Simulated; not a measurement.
All numbers below come from an electronic-structure code, DFT PBE, scalar-relativistic, plane waves, PAW. Settings: cutoff 420 eV, Γ-centred meshes spaced at most about 0.3 Å⁻¹, and about 0.25 Å⁻¹ or finer for metals (2π included), Gaussian smearing. No spin polarisation.

These are static total energies at zero pressure.

Two forms of ZnAs were relaxed alike.

A.

```
Zn As
1.0
    -1.88228    2.71773    3.77592
     1.88228   -2.71773    3.77592
     1.88228    2.71773   -3.77592
Zn As
2 2
Direct
  0.74854 0.50000 0.24854
  0.25146 0.50000 0.75146
  0.69745 0.19745 0.50000
  0.30255 0.80255 0.50000
```

B.

```
Zn As
1.0
     5.36074    0.00000    0.00000
     0.00000    3.63435    0.00000
     0.00000    0.00000    7.60797
Zn As
4 4
Direct
  0.02097 0.75000 0.16592
  0.97903 0.25000 0.83408
  0.47903 0.25000 0.66592
  0.52097 0.75000 0.33409
  0.84775 0.75000 0.58630
  0.15225 0.25000 0.41369
  0.65225 0.25000 0.08631
  0.34775 0.75000 0.91370
```

Problem. Which form is favoured at zero pressure, and by what margin per atom?

Solution. B is lower, by 116 meV/atom. A has space group Immm (No. 71), 19.3 Å³/atom and no gap on its mesh; B has space group Pnma (No. 62), 18.5 Å³/atom and no gap. Counting As atoms around Zn (those within 1.25 times the shortest such distance or 1.15 times the sum of covalent radii, 1.27 where that leaves under three), A has Zn 6 and B has Zn 5. The denser one is the lower, and pressure would at first widen the difference. Even the lower one lies +0.07 eV/atom against the reference forms of the elements (uncorrected), so neither is stable at this level. Both come from invented guesses. The lowest form computed isn't among them: it has space group Pbca (No. 61), 20.1 Å³/atom, is reached from a measured cell (COD) and lies 197 meV/atom below the best shown.

Cells relaxed within their symmetry can be saddle points. Some candidate types were left out of the draw beforehand, so a known form may be missing.
